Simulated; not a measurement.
Geometry optimisation: input, command and trajectory.

```yaml
crystal:
  lattice:
    - [2.074, -5.74, 0.0]
    - [2.074, 5.74, 0.0]
    - [0.0, 0.0, 4.177]
  atoms:
    - { symbol: Sn, position: [0.88, 0.12, 0.25] }
    - { symbol: Sn, position: [0.12, 0.88, 0.75] }
    - { symbol: S, position: [0.651, 0.349, 0.25] }
    - { symbol: S, position: [0.349, 0.651, 0.75] }
basis:
  ecutwfc: 420
kpoints:
  mp_grid: { grid: [8, 8, 8] }
hamiltonian:
  xc: pbe
  dispersion: d3bj
scf:
  occupations: { method: gaussian, width: 0.02 }
output:
  forces: true
  stress: true
  eigenvalues: true
relax:
  adjacent_minimum: "off"
  f_tol: 0.005
  max_steps: 80
  cell: { stress_tol: 0.05 }
```

```bash
dft run input.yaml --threads 1 --pin off --max-ram 2560MiB --backend cpu --events-out ev --progress --plain --runs-dir out
```

These are results of DFT PBE+D3(BJ), scalar-relativistic, plane waves, PAW, not measurements.

Of 7 frames 7 are shown, positions in Å and forces in eV/Å; the SCF threshold varies from step to step. Steps run on the plane waves of an earlier cell, with a Pulay correction in the pressure. The basis is chosen afresh for the last frame, the zero of the energies, and at times for earlier ones too; energy and pressure step there, also at an unchanged geometry. The mark taken_back stands on steps that the optimiser undid.

```xyz
4
Lattice="2.0740 -5.7400 0.0000 2.0740 5.7400 0.0000 0.0000 0.0000 4.1770" Properties=species:S:1:pos:R:3:forces:R:3 pbc="T T T" step=1 free_energy_over_end_meV_per_atom=22.17 pressure_GPa=-3.54
Sn    2.0740   -4.3624    1.0442    0.0000    0.4204    0.0000
Sn    2.0740    4.3624    3.1328    0.0000   -0.4204    0.0000
S     2.0740   -1.7335    1.0442    0.0000   -0.0443    0.0000
S     2.0740    1.7335    3.1328    0.0000    0.0443    0.0000
4
Lattice="1.9854 -5.6768 0.0000 1.9854 5.6768 0.0000 0.0000 0.0000 4.0039" Properties=species:S:1:pos:R:3:forces:R:3 pbc="T T T" step=2 free_energy_over_end_meV_per_atom=37.91 pressure_GPa=3.83 taken_back
Sn    1.9854   -4.1407    1.0010    0.0000   -0.6756    0.0000
Sn    1.9854    4.1407    3.0029    0.0000    0.6756    0.0000
S     1.9854   -1.5723    1.0010    0.0000   -0.0763    0.0000
S     1.9854    1.5723    3.0029    0.0000    0.0763    0.0000
4
Lattice="2.0346 -5.6524 0.0000 2.0346 5.6524 0.0000 0.0000 0.0000 4.0880" Properties=species:S:1:pos:R:3:forces:R:3 pbc="T T T" step=3 free_energy_over_end_meV_per_atom=0.41 pressure_GPa=-0.55
Sn    2.0346   -4.2629    1.0220    0.0000    0.0518    0.0000
Sn    2.0346    4.2629    3.0660    0.0000   -0.0518    0.0000
S     2.0346   -1.6615    1.0220    0.0000   -0.0290    0.0000
S     2.0346    1.6615    3.0660    0.0000    0.0290    0.0000
4
Lattice="2.0343 -5.6581 0.0000 2.0343 5.6581 0.0000 0.0000 0.0000 4.0593" Properties=species:S:1:pos:R:3:forces:R:3 pbc="T T T" step=4 free_energy_over_end_meV_per_atom=-0.10 pressure_GPa=0.03
Sn    2.0343   -4.2620    1.0148    0.0000   -0.0349    0.0000
Sn    2.0343    4.2620    3.0445    0.0000    0.0349    0.0000
S     2.0343   -1.6725    1.0148    0.0000    0.0385    0.0000
S     2.0343    1.6725    3.0445    0.0000   -0.0385    0.0000
4
Lattice="2.0292 -5.6699 0.0000 2.0292 5.6699 0.0000 0.0000 0.0000 4.0643" Properties=species:S:1:pos:R:3:forces:R:3 pbc="T T T" step=5 free_energy_over_end_meV_per_atom=-0.22 pressure_GPa=-0.02
Sn    2.0292   -4.2706    1.0161    0.0000   -0.0205    0.0000
Sn    2.0292    4.2706    3.0482    0.0000    0.0205    0.0000
S     2.0292   -1.6761    1.0161    0.0000    0.0145    0.0000
S     2.0292    1.6761    3.0482    0.0000   -0.0145    0.0000
4
Lattice="2.0274 -5.6726 0.0000 2.0274 5.6726 0.0000 0.0000 0.0000 4.0614" Properties=species:S:1:pos:R:3:forces:R:3 pbc="T T T" step=6 free_energy_over_end_meV_per_atom=-0.26 pressure_GPa=0.00
Sn    2.0274   -4.2752    1.0153    0.0000   -0.0039    0.0000
Sn    2.0274    4.2752    3.0460    0.0000    0.0039    0.0000
S     2.0274   -1.6772    1.0153    0.0000    0.0016    0.0000
S     2.0274    1.6772    3.0460    0.0000   -0.0016    0.0000
4
Lattice="2.0274 -5.6726 0.0000 2.0274 5.6726 0.0000 0.0000 0.0000 4.0614" Properties=species:S:1:pos:R:3:forces:R:3 pbc="T T T" step=7 free_energy_over_end_meV_per_atom=0.00 pressure_GPa=0.00
Sn    2.0274   -4.2752    1.0153    0.0000   -0.0042    0.0000
Sn    2.0274    4.2752    3.0460    0.0000    0.0042    0.0000
S     2.0274   -1.6772    1.0153    0.0000    0.0018    0.0000
S     2.0274    1.6772    3.0460    0.0000   -0.0018    0.0000
```

It took 110 s on 1 thread of Arm Neoverse V1, on a shared host, peak memory 0.51 GiB.